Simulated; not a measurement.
## TiO₂: ideal shear of a crystal plane

All numbers below come from an electronic-structure code, DFT PBE, scalar-relativistic, plane waves, PAW. Cutoff 420 eV, Γ-centred 7×7×3 k-points, Gaussian smearing of 0.05 eV. No spin polarisation. Energies are free energies at this smearing, counted from the undisturbed cell; pressure is positive in compression.

Zero of the scan (relaxed at this level):

```xyz
12
Lattice="-3.7992 0.0000 0.0000 0.0000 -3.7992 0.0000 0.0000 0.0000 9.6969" Properties=species:S:1:pos:R:3 pbc="T T T"
Ti    0.0000    0.0000    6.0606
Ti   -1.8996   -1.8996    1.2121
Ti   -1.8996    0.0000    3.6363
Ti    0.0000   -1.8996    8.4848
O     0.0000    0.0000    8.0630
O    -1.8996   -1.8996    3.2146
O    -1.8996    0.0000    5.6388
O     0.0000   -1.8996    0.7904
O    -1.8996    0.0000    1.6339
O     0.0000   -1.8996    6.4823
O     0.0000    0.0000    4.0581
O    -1.8996   -1.8996    8.9065
```

The cut lies on the cell's a–b face, a (0 0 1) plane (indices in the standard cell, whose axes needn't be the Cartesian ones shown) of area 14.43 Å², between layers 1.58 Å apart. Vector c is tilted by f times 0·a + 1·b (length 3.799 Å) with the atoms' Cartesian places fixed: one unrelaxed fault a cell. The traction is dγ/du, the slope of γ against the slip u in Å. Some rows repeat others by symmetry and weren't run.

```csv
f,γ (mJ/m²),traction (GPa)
0.0000,0,0.0
0.1000,82,4.8
0.2000,397,12.0
0.3000,958,16.4
0.4000,1532,12.1
0.5000,1778,0.0
0.6000,1532,-12.1
0.7000,958,-16.4
0.8000,397,-12.0
0.9000,82,-4.8
```

Problem. Read off the first barrier and the stress needed to climb it, and compare with Frenkel's sinusoid.

Solution. The first sampled maximum lies at f = 0.500, a slip of 1.90 Å, with γ ≈ 1778 mJ/m², which stands in for the unstable fault energy γ_us, and the steepest sampled slope before it is 16.4 GPa. A sinusoid γ = γ_us sin²(πu/λ) with its maximum there has λ = 3.80 Å and a largest slope πγ_us/λ = 14.7 GPa (1 mJ/m² per Å = 0.01 GPa).

Problem. Is there a metastable fault on this line?

Solution. Apart from points where γ returns to about zero, no local minimum shows among the samples, so at this sampling the line offers no fault for a dislocation to split on; a fault can still lie off the line.

The cut is rigid; relaxing the faces lowers these energies and usually the stresses.

Cost: 6 runs of about 2.3 core-minutes in all, on Arm Neoverse V2 (shared hosts).